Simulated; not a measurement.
## Charge transition levels of the Fe on the Sn site in ZnSnO3, term by term

The calculation used DFT PBE, scalar-relativistic, plane waves, PAW. Settings: 420 eV cutoff, 2×2×2 k-mesh, shifted by half a step, Gaussian smearing of 0.01 eV, collinear spin.

Host crystal, relaxed:

```cif
data_structure
_symmetry_space_group_name_H-M 'P 1'
_symmetry_Int_Tables_number 1
_cell_length_a 5.6524
_cell_length_b 5.6524
_cell_length_c 5.6524
_cell_angle_alpha 56.403
_cell_angle_beta 56.403
_cell_angle_gamma 56.403
_cell_volume 117.07
loop_
_atom_site_label
_atom_site_type_symbol
_atom_site_fract_x
_atom_site_fract_y
_atom_site_fract_z
_atom_site_occupancy
Zn1 Zn 0.28340 0.28340 0.28340 1
Zn2 Zn 0.78340 0.78340 0.78340 1
Sn1 Sn 0.00186 0.00186 0.00186 1
Sn2 Sn 0.50186 0.50186 0.50186 1
O1 O 0.89330 0.21338 0.60666 1
O2 O 0.60666 0.89330 0.21338 1
O3 O 0.21338 0.60666 0.89330 1
O4 O 0.10666 0.71338 0.39330 1
O5 O 0.71338 0.39330 0.10666 1
O6 O 0.39330 0.10666 0.71338 1
```

The Fe on the Sn site was set at (0.002, 0.002, 0.002) of the host cell, in a supercell of 40 sites (468 Å³), relaxed at fixed cell in each charge q. The host's Kohn–Sham gap is 1.10 eV and its static dielectric constant 18.6 (mean). For each charge: the supercell's free energy over the neutral one with q electrons exchanged at the valence band top, F(q) − F(0) + qE_v; the image-charge term; and the term that aligns the potential far from the defect with the host's.

```json
{"q": "+1", "F(q) − F(0) + qE_v (eV)": "-0.809", "image charge (eV)": "0.148", "alignment (eV)": "-0.349"}
{"q": "0", "F(q) − F(0) + qE_v (eV)": "0.000", "image charge (eV)": "0.000", "alignment (eV)": "0.000"}
{"q": "-1", "F(q) − F(0) + qE_v (eV)": "0.450", "image charge (eV)": "0.148", "alignment (eV)": "0.193"}
```

Q: Add the terms and find the levels between neighbouring charges, ε(q/q′) = [A(q′) − A(q)]/(q − q′), with and without the two corrections.

A: A(q): -1.009 eV for +1, 0.000 eV for 0, 0.791 eV for -1.
```
 level corrected (eV over E_v) uncorrected (eV)
(+1/0)                     1.01              0.81
(0/-1)                     0.79              0.45
```

As a check, a point charge in a simple cubic cell of this volume has q²αe²/(2εL) = 0.142 q² eV (e² = 14.40 eV Å, α = 2.837, L = 7.77 Å); the shape of the real cell and the anisotropy of ε can change it somewhat. The term grows as q², so it pushes donor levels down and acceptor levels up. The program doubts the alignment for q = +1, so levels beside it are uncertain by about that term.

Q: Which of these charges is lowest with the Fermi level at the valence band top, at mid-gap and at the conduction band bottom?

A: The line A(q) + qE_F that lies lowest gives the charge: +1 at E_F = 0.00 eV, +1 at E_F = 0.55 eV, -1 at E_F = 1.10 eV. The level (+1/0) lies above (0/-1), so charge 0 is never the lowest: a negative-U pattern, with a direct (+1/-1) level at 0.90 eV. In charge 0 the cell has partly filled levels, from a carrier spread over the host's bands, a defect level that the small cell broadens into a band, or a degenerate defect level that the symmetric start can't split, so the levels beside it are doubtful. Charges beyond those computed could lie lower near the band edges.

Q: The neutral defect forms at 2.44 eV with atoms taken from and returned to the elements. What are the formation energies at those three Fermi levels, and what share of sites would hold the defect at 1200 K with E_F at mid-gap, if the host still stood at that temperature?

A: E_f = E_f(0) + A(q) + qE_F = 1.43, 1.98, 2.13 eV. In the dilute limit the share is exp(−E_f/k_BT) = exp(−1.981/0.1034) = 4.8×10⁻⁹, leaving out degeneracy and vibrational entropy. Both elements stand at their elemental potentials, a limit that the host or competing compounds often put out of reach. The small cell and the narrow Kohn–Sham gap leave errors of tenths of an eV or more, which change the share by orders of magnitude.

Timing: 8 of the runs behind this took 6.6 s to 2.3 min of wall time each (median 29 s), on 1 to 4 threads of Arm Neoverse V2 or Intel Xeon Platinum 8488C (Sapphire Rapids), where recorded. For example: PBE single point, 13 s on 4 threads; PBE relaxation (3 runs), 1.7 to 2.3 min each on 4 threads. Launch command of the longest: `dft run input.yaml --threads 4 --pin off --max-ram 10240MiB --backend cpu --events-out ev --progress --plain --runs-dir out`. Each time covers all that its run computed. Some machines were shared, so the times are rough. The program was a development build.
